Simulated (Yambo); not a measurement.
Here is a Yambo 5.3.0 calculation.

optics5.in

```
optics
chi
tddft
Chimod= "LRC"
% BndsRnXd
 1 | 37 |
%
NGsBlkXd= 2 Ry
% LongDrXd
 0 | 1 | 0 |
%
% QpntsRXd
 1 | 1 |
%
% EnRngeXd
 0 | 20 | eV
%
% DmRngeXd
 0.2 | 0.2 | eV
%
ETStpsXd= 150
LRC_alpha= -0.5
```

The input scf.in:

```
&CONTROL
  calculation = 'scf'
  prefix = 'pwscf'
  outdir = './tmp'
  pseudo_dir = './pseudo'
/
&SYSTEM
  ibrav = 0
  nat = 3
  ntyp = 2
  ecutwfc = 86
  nbnd = 31
  occupations = 'smearing'
  smearing = 'fd'
  degauss = 0.00367493
  force_symmorphic = .true.
/
&ELECTRONS
  conv_thr = 6d-10
  electron_maxstep = 120
  mixing_beta = 0.5
/
ATOMIC_SPECIES
Se    78.9710 Se.upf
Ti    47.8670 Ti.upf
CELL_PARAMETERS bohr
   6.6820715767    0.0000000000    0.0000000000
  -3.3410357883    5.7868437353    0.0000000000
   0.0000000000    0.0000000000   11.3459156523
ATOMIC_POSITIONS bohr
Se     3.3410357887    1.9289479116    8.4504379778
Se    -0.0000000003    3.8578958238    2.8954776745
Ti     0.0000000000    0.0000000000    0.0000000000
K_POINTS automatic
8 8 5 0 0 0
```

Contents of nscf.in:

```
&CONTROL
  calculation = 'nscf'
  prefix = 'pwscf'
  outdir = './tmp'
  pseudo_dir = './pseudo'
/
&SYSTEM
  ibrav = 0
  nat = 3
  ntyp = 2
  ecutwfc = 86
  nbnd = 42
  occupations = 'smearing'
  smearing = 'fd'
  degauss = 0.00367493
  force_symmorphic = .true.
/
&ELECTRONS
  conv_thr = 1d-08
  diago_full_acc = .true.
  diago_thr_init = 1d-06
/
ATOMIC_SPECIES
Se    78.9710 Se.upf
Ti    47.8670 Ti.upf
CELL_PARAMETERS bohr
   6.6820715767    0.0000000000    0.0000000000
  -3.3410357883    5.7868437353    0.0000000000
   0.0000000000    0.0000000000   11.3459156523
ATOMIC_POSITIONS bohr
Se     3.3410357887    1.9289479116    8.4504379778
Se    -0.0000000003    3.8578958238    2.8954776745
Ti     0.0000000000    0.0000000000    0.0000000000
K_POINTS automatic
8 8 5 0 0 0
```

Potentials or basis: PseudoDojo 0.4.1 SR PBE standard.

The run is started by

```sh
$ OMP_NUM_THREADS=1 pw.x -in scf.in > scf.out
$ OMP_NUM_THREADS=1 pw.x -in nscf.in > nscf.out
$ cd tmp/pwscf.save; p2y; mv SAVE ../..; cd ../..
$ OMP_NUM_THREADS=1 yambo
$ OMP_NUM_THREADS=1 yambo -F optics5.in -J optics5 -C optics5_out
```

Problem. What does it give for the band gap on the k mesh, mean-field level?

Solution. None (metal or under the smearing width).

Dielectric function (along the field direction of the input):
| energy (eV) | real part | imaginary part |
| --- | --- | --- |
| 0.27 | -117.25 | 51.19 |
| 0.94 | -27.07 | 21.14 |
| 1.61 | -9.52 | 9.05 |
| 2.28 | 1.30 | 9.02 |
| 2.95 | 0.75 | 10.04 |
| 3.62 | -1.56 | 9.13 |
| 4.30 | -2.33 | 8.29 |
| 4.97 | -2.55 | 5.48 |
| 5.64 | -2.06 | 3.95 |
| 6.31 | -1.17 | 2.35 |
| 6.98 | 0.45 | 2.28 |
| 7.65 | 1.04 | 3.07 |
| 8.32 | 0.65 | 3.86 |
| 8.99 | -0.57 | 3.58 |
| 9.66 | -0.29 | 2.81 |
| 10.47 | -1.11 | 2.41 |
| 11.14 | -0.78 | 2.14 |
| 11.81 | -0.70 | 1.71 |
| 12.48 | -0.40 | 1.42 |
| 13.15 | -0.40 | 1.55 |
| 13.83 | -0.32 | 1.41 |
| 14.50 | -0.40 | 1.32 |
| 15.17 | -0.37 | 1.07 |
| 15.84 | -0.20 | 0.93 |
| 16.51 | -0.19 | 0.99 |
| 17.18 | -0.38 | 0.92 |
| 17.85 | -0.36 | 0.69 |
| 18.52 | -0.40 | 0.55 |
| 19.19 | -0.28 | 0.29 |
| 20.00 | -0.12 | 0.19 |

Caveat: the intraband (Drude) term of the metal is left out; the ground state has no gap, which makes the many-body step unreliable; the long-range kernel's strength is typed, not fitted to the crystal's screening; spectra need much finer meshes, so this one isn't converged; independent-particle spectra lack excitons.

Timing: the Yambo run behind this (3 atoms in its input) took 18 s on one thread of Intel Xeon Platinum 8488C (Sapphire Rapids). The host was shared with other jobs, which can slow a run. The ground-state run before it isn't counted.
